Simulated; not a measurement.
**TaS2: strain and displacement**

```
Ta S
1.0
     1.66881    0.96349    6.32841
    -1.66881    0.96349    6.32841
     0.00000   -1.92698    6.32841
Ta S
1 2
Direct
  0.16675 0.16675 0.16675
  0.58181 0.58181 0.58181
  0.41845 0.41845 0.41845
```

Atom numbers follow the list: Ta1, S2, S3.

The cell is the one relaxed in the Materials Project (mp-10014), not relaxed further here; entries there can be hypothetical.

Spin polarisation is left out, and whether a magnetic state lies lower isn't shown here.

Spin–orbit coupling is left out, though it moves levels of the heavy atoms by tenths of an eV or more.

Computed with DFT, LDA, all-electron LAPW, scalar-relativistic.

Numerical set-up: a Γ-centred 13×13×13 k mesh, Fermi–Dirac smearing of 0.03 eV, basis error target 1 meV/atom, no spin polarisation.

The unchanged cell is at -5.38 GPa.

In a metal, stresses and small energies carry noise from the k mesh.

x, y and z are the Cartesian axes of the cell as listed; fractional coordinates follow a strain, and an engineering shear is twice the off-diagonal strain component.

Q: With this change (equal xy, yz and zx engineering shear strains of -2 %), what becomes of the energy and stress and forces?

A: Energy change +5 meV/atom; stress change (xx, yy, zz, yz, xz, xy) 0.10, 0.18, 0.15, 1.43, 1.46, 1.28 GPa, compression positive; change of the force on S3 (-0.219, -0.165, -0.028) eV/Å.

Q: With this change (equal xy, yz and zx engineering shear strains of +1 %), what becomes of the energy and stress and forces?

A: Energy change +1 meV/atom; stress change (xx, yy, zz, yz, xz, xy) 0.01, 0.06, 0.04, -0.69, -0.70, -0.61 GPa, compression positive; change of the force on S3 (0.094, 0.080, -0.007) eV/Å.

Q: With this change (equal xy, yz and zx engineering shear strains of +3 %), what becomes of the energy and stress and forces?

A: Energy change +11 meV/atom; stress change (xx, yy, zz, yz, xz, xy) 0.16, 0.48, 0.30, -2.07, -2.09, -1.85 GPa, compression positive; change of the force on S3 (0.268, 0.241, -0.061) eV/Å.

Time and hardware: 4 timed runs behind this (inputs of 3 atoms) needed 4.6 to 17 min of wall time each, on one thread of Arm Neoverse V2 or Intel Xeon Platinum 8488C (Sapphire Rapids). Launch command: `dft run input.yaml --threads 1 --pin off --max-ram 6144MiB --backend cpu --events-out ev --progress --plain --runs-dir out`. The hosts were shared, and the program was a development build.
